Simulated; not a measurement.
# Ni3C: one candidate structure, part 2 of 4

Where does Ni3C go from the start given, structure reported for this formula (R-3c, No. 167)?

DFT PBE, scalar-relativistic, plane waves, PAW.

## Step 3: Rough relaxation on the coarse mesh

The COD entry's cell or inner coordinates are ideal or old and differ from later refinements, so a difference from it is no clean test against experiment.

input.yaml

```yaml
crystal:
  lattice:
    - [2.2765013719, 1.3143386799, 4.30667]
    - [-2.2765013719, 1.3143386799, 4.30667]
    - [0.0, -2.6286773598, 4.30667]
  atoms:
    - { symbol: Ni, position: [0.0833, 0.4167, 0.75] }
    - { symbol: Ni, position: [0.75, 0.0833, 0.4167] }
    - { symbol: Ni, position: [0.4167, 0.75, 0.0833] }
    - { symbol: Ni, position: [0.9167, 0.5833, 0.25] }
    - { symbol: Ni, position: [0.25, 0.9167, 0.5833] }
    - { symbol: Ni, position: [0.5833, 0.25, 0.9167] }
    - { symbol: C, position: [0.5, 0.5, 0.5] }
    - { symbol: C, position: [0.0, 0.0, 0.0] }
basis:
  ecutwfc: 420
kpoints:
  mp_grid: { grid: [6, 6, 6] }
hamiltonian:
  xc: pbe
scf:
  occupations: { method: gaussian, width: 0.1 }
  lower_state_search: "off"
output:
  forces: true
  stress: true
  eigenvalues: true
relax:
  adjacent_minimum: "off"
  f_tol: 0.04
  max_steps: 70
  cell: { stress_tol: 0.4 }
```

The run is started by

```sh
$ dft run input.yaml --threads 1 --pin off --max-ram 2560MiB --backend cpu --events-out ev --progress --plain --runs-dir out
```

Output:

```text
Warning: RAYON_NUM_THREADS=1 ignored (pool sized by the plan → 1); use --threads N
Engine: dft, x86_64-unknown-linux-gnu
Pseudopotentials: kind: paw
Pseudopotential: Ni, paw, valence charge 18, recommended cutoff 420 eV (normal), Ni.paw
Pseudopotential: C, paw, valence charge 4, recommended cutoff 420 eV (normal), C.paw
Functional definition: PBE
  parameter kappa = 0.804
  parameter beta = 0.06672455060314922
  exchange = pbe_x(kappa = kappa, mu = beta*pi^2/3)
  correlation = pbe_c(beta = beta)
Crystal: 8 atoms, lattice volume = 77.316 Å³
Basis set: ecut = 420 eV, 1545 PW (Γ), exchange–correlation on 72×72×72 points (8 copies of the dense FFT grid, shifted against one another)
Bands: 70, of which v1, the nominal top of the filled ones, is band 58 counted from 1 (57 counted from 0)
Symmetry: 12 space group operations
Space group: R-3c (ITA 167), of the structure as read, at distance tolerance 4.3e-5 Å
k-points: 32 of 216
Non-local potential: Ni, projectors of the file, l = 0: 3, l = 1: 2, l = 2: 3, l = 3: 1
Non-local potential: C, projectors of the file, l = 0: 2, l = 1: 2, l = 2: 1
PAW form: soft (Blöchl's): semilocal exchange-correlation on the pseudo side does not see the compensation charge
PAW one-centre angular grid: Ni, 590 points (default); XC on 64 Gauss nodes
PAW one-centre angular grid: C, 110 points (default); XC on 64 Gauss nodes
Initial density: superposition of atomic densities (neutral atoms: chi_scale 0, normalization atom), corrected by the library's trained network
Initial wavefunctions: pseudopotential atomic-orbital guess
Functional: x = pbe(κ = 0.804, μ = 0.2195149727645171), c = pbe(β = 0.06672455060314922)
SCF iter   1: F=—  HF=-35539.706153 eV  |F-HF|=—  |Δ(HF+E_count)|=         —  Δρ=5.03e-3  dr2=3.87e-3  ethr=1.77e-3  ⟨swp⟩=5.1  Hψ=6681  notcnv=0  defer=58
preconditioner: auto → Kerker (q_TF=auto, 2.919 Å⁻¹)  [metal: Δε(μ)=0.048 eV  Ē_g=8.126 eV  σ=0.100 eV  W_gap=0.27  n_scr=34 (ndim 8)  ℏωp=34.8 eV  f_vac=0.000  D(μ)=4.86/eV (n_scr^D=58)]
SCF iter   2: F=—  HF=-35539.706951 eV  |F-HF|=—  |Δ(HF+E_count)|=   7.98e-4  Δρ=2.40e-3  dr2=1.13e-3  ethr=3.34e-6  ⟨swp⟩=2.2  Hψ=4458  notcnv=0  defer=58
SCF iter   3: F=—  HF=-35539.707271 eV  |F-HF|=—  |Δ(HF+E_count)|=   3.20e-4  Δρ=6.77e-4  dr2=2.18e-4  ethr=9.70e-7  ⟨swp⟩=2.1  Hψ=3096  notcnv=0  defer=58
SCF iter   4: F=—  HF=-35539.707266 eV  |F-HF|=—  |Δ(HF+E_count)|=   4.67e-6  Δρ=1.98e-4  dr2=2.82e-5  ethr=1.88e-7  ⟨swp⟩=2.0  Hψ=2960  notcnv=0  defer=58
SCF iter   5: F=—  HF=-35539.707250 eV  |F-HF|=—  |Δ(HF+E_count)|=   1.66e-5  Δρ=8.08e-5  dr2=4.20e-6  ethr=2.43e-8  ⟨swp⟩=2.1  Hψ=2875  notcnv=0  defer=58
SCF iter   6: F=—  HF=-35539.707249 eV  |F-HF|=—  |Δ(HF+E_count)|=   9.11e-7  Δρ=1.52e-5  dr2=1.23e-7  ethr=3.62e-9  ⟨swp⟩=2.2  Hψ=3218  notcnv=0  defer=58
SCF iter   7: F=-35539.707249 eV  HF=-35539.707249 eV  |F-HF|=5.92e-9  |Δ(HF+E_count)|=   5.36e-9  Δρ=4.54e-6  dr2=1.30e-8  ethr=8.62e-11  ⟨swp⟩=9.7  Hψ=9974  notcnv=0
SCF 1 converged in 7 iterations: F = -35539.707249 eV  dr2 = 1.30e-8
relax step   1: F+E_penalty+E_count = -35539.70724874 eV  Δ(F+E_penalty+E_count) = +0.000e0 eV  max|allowed force component| = 3.256e-1 eV/Å  Δτ_max = 0.0000 Å  P = +6.988 GPa  Ω = 77.316 Å³  (7 SCF iters, dr2 threshold 1.00e-7 eV, accepted)
Crystal: 8 atoms, lattice volume = 78.241 Å³
Basis set: ecut = 420 eV, 1569 PW (Γ), exchange–correlation on 72×72×72 points (8 copies of the dense FFT grid, shifted against one another)
Initial density: handed on by an earlier stage of this run
Initial wavefunctions: those handed on with the density
iter 1 solved again at ethr=9.35e-6 eV; its pass at ethr=3.10e-3 eV (dr2=1.08e-2 eV) is discarded
SCF iter   1: F=—  HF=-35539.744297 eV  |F-HF|=—  |Δ(HF+E_count)|=         —  Δρ=3.83e-3  dr2=1.10e-2  ethr=9.35e-6  ⟨swp⟩=1.5  Hψ=8935  notcnv=0
preconditioner: auto → Kerker (q_TF=auto, 2.913 Å⁻¹)  [metal: Δε(μ)=0.042 eV  Ē_g=8.034 eV  σ=0.100 eV  W_gap=0.23  n_scr=34 (ndim 8)  ℏωp=34.6 eV  f_vac=0.000  D(μ)=4.88/eV (n_scr^D=58)]
SCF iter   2: F=—  HF=-35539.742924 eV  |F-HF|=—  |Δ(HF+E_count)|=   1.37e-3  Δρ=1.85e-3  dr2=3.38e-3  ethr=9.35e-6  ⟨swp⟩=1.0  Hψ=2240  notcnv=0
SCF iter   3: F=—  HF=-35539.742249 eV  |F-HF|=—  |Δ(HF+E_count)|=   6.75e-4  Δρ=4.46e-4  dr2=1.56e-4  ethr=2.91e-6  ⟨swp⟩=2.0  Hψ=2473  notcnv=0
SCF iter   4: F=—  HF=-35539.742211 eV  |F-HF|=—  |Δ(HF+E_count)|=   3.89e-5  Δρ=1.74e-4  dr2=1.86e-5  ethr=1.34e-7  ⟨swp⟩=2.0  Hψ=3067  notcnv=0
SCF iter   5: F=—  HF=-35539.742206 eV  |F-HF|=—  |Δ(HF+E_count)|=   4.31e-6  Δρ=3.16e-5  dr2=1.29e-6  ethr=1.60e-8  ⟨swp⟩=2.6  Hψ=3408  notcnv=0
SCF iter   6: F=-35539.742206 eV  HF=-35539.742206 eV  |F-HF|=4.73e-8  |Δ(HF+E_count)|=   3.22e-7  Δρ=1.08e-5  dr2=9.45e-8  ethr=6.90e-10  ⟨swp⟩=5.9  Hψ=9439  notcnv=0
SCF 2 converged in 6 iterations: F = -35539.742206 eV  dr2 = 9.45e-8
relax step   2: F+E_penalty+E_count = -35539.74220587 eV  Δ(F+E_penalty+E_count) = -3.496e-2 eV  max|allowed force component| = 2.161e-1 eV/Å  Δτ_max = 0.0033 Å  P = +3.743 GPa  Ω = 78.241 Å³  energy of the carried Pulay correction = -1.232e-3 eV  (6 SCF iters, dr2 threshold 8.00e-7 eV, accepted)
Crystal: 8 atoms, lattice volume = 79.281 Å³
Basis set: ecut = 420 eV, 1581 PW (Γ), exchange–correlation on 72×72×72 points (8 copies of the dense FFT grid, shifted against one another)
iter 1 solved again at ethr=1.88e-5 eV; its pass at ethr=3.10e-3 eV (dr2=2.18e-2 eV) is discarded
SCF iter   1: F=—  HF=-35539.763853 eV  |F-HF|=—  |Δ(HF+E_count)|=         —  Δρ=5.24e-3  dr2=2.18e-2  ethr=1.88e-5  ⟨swp⟩=2.0  Hψ=9055  notcnv=0
preconditioner: auto → Kerker (q_TF=auto, 2.907 Å⁻¹)  [metal: Δε(μ)=0.037 eV  Ē_g=7.920 eV  σ=0.100 eV  W_gap=0.21  n_scr=34 (ndim 8)  ℏωp=34.4 eV  f_vac=0.000  D(μ)=5.00/eV (n_scr^D=58)]
SCF iter   2: F=—  HF=-35539.761100 eV  |F-HF|=—  |Δ(HF+E_count)|=   2.75e-3  Δρ=2.64e-3  dr2=7.25e-3  ethr=1.88e-5  ⟨swp⟩=1.0  Hψ=2240  notcnv=0
SCF iter   3: F=—  HF=-35539.759581 eV  |F-HF|=—  |Δ(HF+E_count)|=   1.52e-3  Δρ=5.98e-4  dr2=2.95e-4  ethr=6.25e-6  ⟨swp⟩=2.0  Hψ=2476  notcnv=0
SCF iter   4: F=—  HF=-35539.759528 eV  |F-HF|=—  |Δ(HF+E_count)|=   5.32e-5  Δρ=2.73e-4  dr2=4.48e-5  ethr=2.54e-7  ⟨swp⟩=2.0  Hψ=3064  notcnv=0
SCF iter   5: F=—  HF=-35539.759518 eV  |F-HF|=—  |Δ(HF+E_count)|=   9.85e-6  Δρ=5.08e-5  dr2=2.98e-6  ethr=3.86e-8  ⟨swp⟩=2.4  Hψ=3089  notcnv=0
SCF iter   6: F=-35539.759517 eV  HF=-35539.759517 eV  |F-HF|=1.00e-7  |Δ(HF+E_count)|=   7.82e-7  Δρ=1.60e-5  dr2=2.11e-7  ethr=6.90e-10  ⟨swp⟩=6.1  Hψ=9662  notcnv=0
SCF 3 converged in 6 iterations: F = -35539.759517 eV  dr2 = 2.11e-7
relax step   3: F+E_penalty+E_count = -35539.75951681 eV  Δ(F+E_penalty+E_count) = -1.731e-2 eV  max|allowed force component| = 5.174e-2 eV/Å  Δτ_max = 0.0082 Å  P = +0.030 GPa  Ω = 79.281 Å³  energy of the carried Pulay correction = -2.599e-3 eV  (6 SCF iters, dr2 threshold 8.00e-7 eV, accepted)
Crystal: 8 atoms, lattice volume = 79.278 Å³
iter 1 solved again at ethr=4.65e-7 eV; its pass at ethr=3.10e-3 eV (dr2=5.39e-4 eV) is discarded
SCF iter   1: F=—  HF=-35539.760299 eV  |F-HF|=—  |Δ(HF+E_count)|=         —  Δρ=7.95e-4  dr2=5.07e-4  ethr=4.65e-7  ⟨swp⟩=2.0  Hψ=7855  notcnv=0
preconditioner: auto → Kerker (q_TF=auto, 2.907 Å⁻¹)  [metal: Δε(μ)=0.040 eV  Ē_g=7.907 eV  σ=0.100 eV  W_gap=0.22  n_scr=34 (ndim 8)  ℏωp=34.4 eV  f_vac=0.000  D(μ)=5.11/eV (n_scr^D=58)]
SCF iter   2: F=—  HF=-35539.760235 eV  |F-HF|=—  |Δ(HF+E_count)|=   6.39e-5  Δρ=4.55e-4  dr2=2.09e-4  ethr=4.37e-7  ⟨swp⟩=1.0  Hψ=2240  notcnv=0
SCF iter   3: F=—  HF=-35539.760175 eV  |F-HF|=—  |Δ(HF+E_count)|=   6.03e-5  Δρ=6.14e-5  dr2=3.89e-6  ethr=1.80e-7  ⟨swp⟩=2.3  Hψ=2978  notcnv=0
SCF iter   4: F=—  HF=-35539.760167 eV  |F-HF|=—  |Δ(HF+E_count)|=   8.10e-6  Δρ=1.94e-5  dr2=2.54e-7  ethr=3.35e-9  ⟨swp⟩=2.0  Hψ=3841  notcnv=0
iter 5 did not close the SCF: its close was put off for the readings that it lacked (scf_convergence_deferred on its scf_iter line)
SCF iter   5: F=-35539.760167 eV  HF=-35539.760167 eV  |F-HF|=1.67e-8  |Δ(HF+E_count)|=   6.41e-8  Δρ=7.14e-6  dr2=2.29e-8  ethr=2.19e-10  ⟨swp⟩=2.0  Hψ=3778  notcnv=0
SCF iter   6: F=-35539.760167 eV  HF=-35539.760167 eV  |F-HF|=4.21e-9  |Δ(HF+E_count)|=   2.74e-9  Δρ=3.62e-6  dr2=5.02e-9  ethr=1.97e-11  ⟨swp⟩=2.3  Hψ=7558  notcnv=0
SCF 4 converged in 6 iterations: F = -35539.760167 eV  dr2 = 5.02e-9
relax step   4: F+E_penalty+E_count = -35539.76016686 eV  Δ(F+E_penalty+E_count) = -6.501e-4 eV  max|allowed force component| = 2.123e-2 eV/Å  Δτ_max = 0.0029 Å  P = -0.156 GPa  Ω = 79.278 Å³  energy of the carried Pulay correction = -2.596e-3 eV  (6 SCF iters, dr2 threshold 1.67e-7 eV, accepted)
Initial wavefunctions: pseudopotential atomic-orbital guess (no wavefunctions were taken with the density)
iter 1 solved again at ethr=6.74e-8 eV; its pass at ethr=3.10e-3 eV (dr2=7.81e-5 eV) is discarded
SCF iter   1: F=—  HF=-35539.761777 eV  |F-HF|=—  |Δ(HF+E_count)|=         —  Δρ=7.18e-4  dr2=9.54e-6  ethr=6.74e-8  ⟨swp⟩=3.2  Hψ=13545  notcnv=0
preconditioner: auto → Kerker (q_TF=auto, 2.907 Å⁻¹)  [metal: Δε(μ)=0.041 eV  Ē_g=7.907 eV  σ=0.100 eV  W_gap=0.22  n_scr=34 (ndim 8)  ℏωp=34.4 eV  f_vac=0.000  D(μ)=5.12/eV (n_scr^D=58)]
SCF iter   2: F=—  HF=-35539.762584 eV  |F-HF|=—  |Δ(HF+E_count)|=   8.07e-4  Δρ=3.66e-4  dr2=2.48e-6  ethr=8.22e-9  ⟨swp⟩=1.0  Hψ=2240  notcnv=0
SCF iter   3: F=—  HF=-35539.762867 eV  |F-HF|=—  |Δ(HF+E_count)|=   2.83e-4  Δρ=3.37e-6  dr2=1.60e-9  ethr=4.41e-12  ⟨swp⟩=6.7  Hψ=11506  notcnv=0
iter 4 did not close the SCF: its close was put off for the readings that it lacked (scf_convergence_deferred on its scf_iter line)
SCF iter   4: F=-35539.762867 eV  HF=-35539.762867 eV  |F-HF|=1.16e-10  |Δ(HF+E_count)|=   5.52e-9  Δρ=9.51e-7  dr2=2.68e-10  ethr=1.38e-12  ⟨swp⟩=2.0  Hψ=3329  notcnv=0
iter 5 did not close the SCF: its close was put off for the readings that it lacked (scf_convergence_deferred on its scf_iter line)
SCF iter   5: F=-35539.762867 eV  HF=-35539.762867 eV  |F-HF|=7.28e-11  |Δ(HF+E_count)|=  4.37e-11  Δρ=3.73e-7  dr2=6.31e-11  ethr=1.00e-12  ⟨swp⟩=2.8  Hψ=3320  notcnv=0
SCF iter   6: F=-35539.762867 eV  HF=-35539.762867 eV  |F-HF|=1.46e-11  |Δ(HF+E_count)|=  7.28e-12  Δρ=1.50e-7  dr2=8.36e-12  ethr=1.00e-12  ⟨swp⟩=2.0  Hψ=6338  notcnv=0
SCF 5 converged in 6 iterations: F = -35539.762867 eV  dr2 = 8.36e-12
relax step   5: F+E_penalty+E_count = -35539.76286705 eV  Δ(F+E_penalty+E_count) = -2.700e-3 eV  max|allowed force component| = 2.101e-2 eV/Å  Δτ_max = 0.0000 Å  P = -0.126 GPa  Ω = 79.278 Å³  stress off target by 2.17e-1 GPa  SCF on the basis re-selected at this cell (its energy is not comparable with the rows above)  (6 SCF iters)
basis re-selected at this cell: Δ(F+E_penalty+E_count) = -2.700e-3 eV, ΔP = +0.030 GPa vs the last step (what re-selecting the basis moved, of the pressure what is left beyond the Pulay correction that the steps carried, after the strain that the cell walked since its last selection, with what the two solves' SCF thresholds leave and, on support functions, any second-order correction that the steps lacked; it is no measure of the basis error at this ecutwfc). This SCF's stress stands 2.17e-1 GPa from its target on what of the cell is left free (relax.cell.stress_tol is 4.00e-1 GPa) and its largest allowed force component is 2.10e-2 eV/Å (relax.f_tol is 4.00e-2 eV/Å): within both
SCF converged after 6 iterations
Free energy (F): -35539.762867 eV
Harris-Foulkes:  -35539.762867 eV  (|F-HF|=1.46e-11)
Internal energy: -35539.737286 eV  (E = F + TS)
E sigma→0 (E₀):  -35539.750076 eV
Entropy (-TS):   -0.025581 eV (-3.198 meV/atom)
Fermi energy:    16.857749 eV
--- Per-component energies (eV) ---
  E_band       = -1801.999186
  E_kinetic    = 1874.677781
  E_local      = -21990.726482  (includes V_loc(G=0)·N_el)
  E_nonlocal   = 3876.565568
  E_hartree    = 9195.563331
  E_xc         = -605.333357
  E_vxc        = -775.916765  (∫ρ·V_xc dr)
  E_paw        = -9983.547214  (= ΣΔE_a)
  E_vpaw       = -3177.728797  (= ΣTr[D̂ρ^β])
  E_aug_tail   = 0.003326  (compensation charges beyond the density's cutoff)
  E_ewald      = -17906.940239
  E_smearing   = -0.025581  (= −TS)
  E_closure    = -0.000000  (closes the sum)
  Σ components = -35539.762867   (vs F -35539.762867, Δ=0.00e0)
--- Forces (eV/Å), atoms counted from 1 ---
  atom   1  Ni    -0.02101224    -0.00000000     0.00000000
  atom   2  Ni     0.01050612    -0.01819713     0.00000000
  atom   3  Ni     0.01050612     0.01819713    -0.00000000
  atom   4  Ni     0.02101224     0.00000000    -0.00000000
  atom   5  Ni    -0.01050612     0.01819713    -0.00000000
  atom   6  Ni    -0.01050612    -0.01819713     0.00000000
  atom   7  C      0.00000000     0.00000000    -0.00000000
  atom   8  C     -0.00000000     0.00000000     0.00000000
  max |Σ_I F_I| component: 1.04e-17 eV/Å
--- Stress (GPa, compression-positive) ---
       -0.080933      -0.000000       0.000000
       -0.000000      -0.080933      -0.000000
        0.000000      -0.000000      -0.217290
  P = ⅓ Tr σ = -0.1264 GPa (-1.264 kbar)
--- Band table (eV; the first three rows and the last of 32) ---
  k-point 0: bands = ["-86.4955", "-86.4814", "-86.4776", "-86.4776", "-86.4775", "-86.4775", "-47.3181", "-47.2823", "-47.2823", "-47.2552", "-47.2424", "-47.2424", "-46.8171", "-46.8030", "-46.7844", "-46.7844", "-46.7695", "-46.7695", "-46.6568", "-46.6205", "-46.6205", "-46.5883", "-46.5840", "-46.5840", "2.9964", "5.2972", "9.9506", "10.4939", "10.4939", "11.7320", "11.9004", "11.9023", "11.9023", "13.6458", "13.6458", "13.9087", "13.9358", "14.1498", "14.1498", "14.5246", "14.6496", "14.6506", "14.6506", "14.8142", "14.9257", "14.9257", "15.1940", "15.1940", "15.2178", "15.2178", "15.3355", "15.7409", "15.8925", "15.8925", "16.0423", "16.0423", "16.9013", "16.9013", "17.9673", "18.9093", "19.0871", "19.4165", "19.4165", "19.6734", "20.7579", "20.7579", "21.2635", "23.4940", "23.4940", "28.0825"]
  k-point 1: bands = ["-86.4943", "-86.4809", "-86.4791", "-86.4783", "-86.4775", "-86.4771", "-47.3166", "-47.2845", "-47.2781", "-47.2560", "-47.2438", "-47.2436", "-46.8179", "-46.8035", "-46.7837", "-46.7817", "-46.7701", "-46.7699", "-46.6532", "-46.6228", "-46.6206", "-46.5890", "-46.5863", "-46.5837", "3.1642", "5.1587", "10.1192", "10.2978", "10.5450", "11.6409", "11.6729", "11.7433", "12.2370", "13.5357", "13.5936", "13.7379", "13.9291", "14.1719", "14.2895", "14.4065", "14.4976", "14.6658", "14.7501", "14.8221", "14.9010", "14.9040", "15.0933", "15.1954", "15.3112", "15.3851", "15.3911", "15.7410", "15.8903", "15.9640", "16.1122", "16.2184", "16.7178", "16.8250", "17.6733", "18.2678", "18.7995", "18.9445", "19.7495", "20.0434", "20.2871", "21.2951", "23.2724", "23.8880", "24.2114", "26.9581"]
  k-point 2: bands = ["-86.4909", "-86.4822", "-86.4797", "-86.4789", "-86.4781", "-86.4773", "-47.3110", "-47.2914", "-47.2681", "-47.2557", "-47.2481", "-47.2474", "-46.8169", "-46.8065", "-46.7817", "-46.7785", "-46.7708", "-46.7705", "-46.6447", "-46.6284", "-46.6185", "-46.5986", "-46.5848", "-46.5832", "3.6171", "4.7721", "10.1195", "10.4909", "10.6476", "11.1457", "11.2592", "11.6546", "12.8098", "13.4182", "13.5401", "13.5811", "13.7321", "13.9644", "14.1024", "14.1366", "14.6568", "14.6606", "14.6826", "14.9087", "14.9569", "15.0693", "15.2435", "15.2935", "15.4200", "15.5299", "15.5809", "15.7107", "15.9162", "16.1262", "16.2055", "16.2266", "16.6598", "16.7122", "16.8222", "17.4587", "18.3771", "18.5791", "20.0212", "20.7528", "21.2481", "22.2633", "24.1977", "24.7124", "25.5862", "25.5998"]
  k-point 31: bands = ["-86.4884", "-86.4884", "-86.4776", "-86.4776", "-86.4776", "-86.4776", "-47.2862", "-47.2862", "-47.2623", "-47.2623", "-47.2623", "-47.2623", "-46.8101", "-46.8101", "-46.7766", "-46.7766", "-46.7766", "-46.7766", "-46.6231", "-46.6231", "-46.6027", "-46.6027", "-46.6027", "-46.6027", "4.0862", "4.0862", "10.4358", "10.4358", "11.0393", "11.0393", "11.0393", "11.0393", "13.5270", "13.5270", "13.8141", "13.8141", "13.8463", "13.8463", "13.8463", "13.8463", "14.3905", "14.3905", "14.7664", "14.7664", "14.7664", "14.7664", "15.4943", "15.4943", "15.4943", "15.4943", "15.8223", "15.8223", "16.0134", "16.0134", "16.0134", "16.0134", "17.4946", "17.4946", "17.4946", "17.4946", "17.9207", "17.9207", "20.0781", "20.0781", "23.5738", "23.5738", "23.5738", "23.5738", "25.6393", "25.6393"]
--- Relaxed structure (4 steps of the walk, 4 accepted, 1 SCFs on fresh bases) ---
  F+E_penalty+E_count = -35539.76286705 eV   max|allowed force component| = 2.101e-2 eV/Å   (the final SCF, on the basis selected at the relaxed cell)
  cell:  # Å, volume = 79.2782 Å³
    - [2.296191417616117, 1.3257067330715735, 4.340574459455618]
    - [-2.296191417616117, 1.3257067330715735, 4.340574459455618]
    - [2.633225327041632e-18, -2.651413466143147, 4.340574459455618]
  atoms:
    - { symbol: Ni, position: [0.0801540765434624, 0.4198459234565376, 0.75] }
    - { symbol: Ni, position: [0.75, 0.08015407654346235, 0.4198459234565376] }
    - { symbol: Ni, position: [0.4198459234565376, 0.75, 0.0801540765434623] }
    - { symbol: Ni, position: [0.9198459234565374, 0.5801540765434624, 0.25] }
    - { symbol: Ni, position: [0.24999999999999994, 0.9198459234565375, 0.5801540765434624] }
    - { symbol: Ni, position: [0.5801540765434624, 0.2499999999999999, 0.9198459234565375] }
    - { symbol: C, position: [0.49999999999999994, 0.49999999999999994, 0.49999999999999994] }
    - { symbol: C, position: [-5.726290306798853e-20, 2.2693569307796054e-21, 5.499354613720892e-20] }
```

Wall time 94 s (1 thread of AMD EPYC 7R43 (Zen 3), shared host); peak memory 0.5 GiB.

The steps of the relaxation:

| step | energy from step 1 (eV/cell) | largest force component (eV/Å) | pressure (GPa) | volume (Å³) |
| --- | --- | --- | --- | --- |
| 1 | 0.0000 | 0.3256 | 6.99 | 77.32 |
| 2 | -0.0350 | 0.2161 | 3.74 | 78.24 |
| 3 | -0.0523 | 0.0517 | 0.03 | 79.28 |
| 4 | -0.0529 | 0.0212 | -0.16 | 79.28 |
| 5 | -0.0556 | 0.0210 | -0.13 | 79.28 |

Step 1 is the start. Step 5 repeats the geometry before it on a plane-wave basis chosen anew for that cell, so its energy need not be comparable with the rows above.

Lengths and angles in the start's conventional setting:

|  | before | after | change |
| --- | --- | --- | --- |
| a (Å) | 4.553 | 4.592 | +0.9 % |
| b (Å) | 4.553 | 4.592 | +0.9 % |
| c (Å) | 12.920 | 13.022 | +0.8 % |
| volume (Å³/atom) | 9.66 | 9.91 | +2.5 % |
| shortest distance (Å) | 1.861 | 1.882 | +1.2 % |
| space group (0.01 Å) | R-3c | R-3c | same |

Forces and stress were held to the start's 12 operations: a distortion of lower symmetry was not tested.

(Part 2 of 4 ends here.)
